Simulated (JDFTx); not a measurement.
Crystal: InAs.

```
CELL_PARAMETERS angstrom
4.31140 0.00000 0.00000
-2.15570 3.73378 0.00000
0.00000 0.00000 7.08879
ATOMIC_POSITIONS crystal
In 0.33333 0.66667 0.00059
In 0.66667 0.33333 0.50059
As 0.33333 0.66667 0.37491
As 0.66667 0.33333 0.87491
```

Measurements of this composition are mostly on another form, of space group No. 216.

| Property | Result |
| --- | --- |
| Program | JDFTx 1.7.0 (patched build) |
| Task | relaxation of cell and atoms |
| Functional | LDA |
| Potentials or basis | PseudoDojo-SR-LDA-0.4.1-standard |
| Cutoff | 1088 eV |
| Density cutoff | 8708 eV |
| k mesh | 4 × 4 × 2 |
| Occupations | fermi-dirac, width 0.05 eV |
| Spin | no spin polarisation |

At the start: pressure -2.1 GPa; volume 28.53 Å³/atom.

Question: How do energy, volume and symmetry change on relaxing?

Answer: Over 7 steps the energy falls by 7.4 meV/atom and the volume is 27.48 Å³/atom (-3.7 %); space group P6_3mc (No. 186, to 0.05 Å).

Step by step:
| step | energy change (eV) | largest force (eV/Å) | pressure (GPa) | volume (Å³) |
| --- | --- | --- | --- | --- |
| 1 | 0.0000 | 0.0517 | -2.12 | 114.11 |
| 2 | -0.0087 | 0.0265 | -1.80 | 113.44 |
| 3 | -0.0283 | 0.0427 | -0.40 | 110.67 |
| 4 | -0.0290 | 0.0434 | 0.19 | 109.58 |
| 5 | -0.0295 | 0.0064 | 0.05 | 109.84 |
| 6 | -0.0295 | 0.0035 | 0.03 | 109.87 |
| 7 | -0.0295 | 0.0033 | 0.01 | 109.90 |

Final structure:
```
CELL_PARAMETERS angstrom
4.26453 0.00000 0.00000
-2.13227 3.69320 0.00000
0.00000 0.00000 6.97815
ATOMIC_POSITIONS crystal
In 0.33333 0.66667 0.00076
In 0.66667 0.33333 0.50076
As 0.33333 0.66667 0.37474
As 0.66667 0.33333 0.87474
```

Caveat: the k mesh is coarse (spacing up to 0.44 Å⁻¹), so the values aren't converged.

Timing: the LDA cell relaxation behind this (4 atoms in its input) took 6.3 min (wall time) on one thread of AMD EPYC 7R13 (Zen 3). Launch command: `jdftx -c 1 -i InAs.in -o InAs.out`. The host was shared with other jobs, which can slow a run.
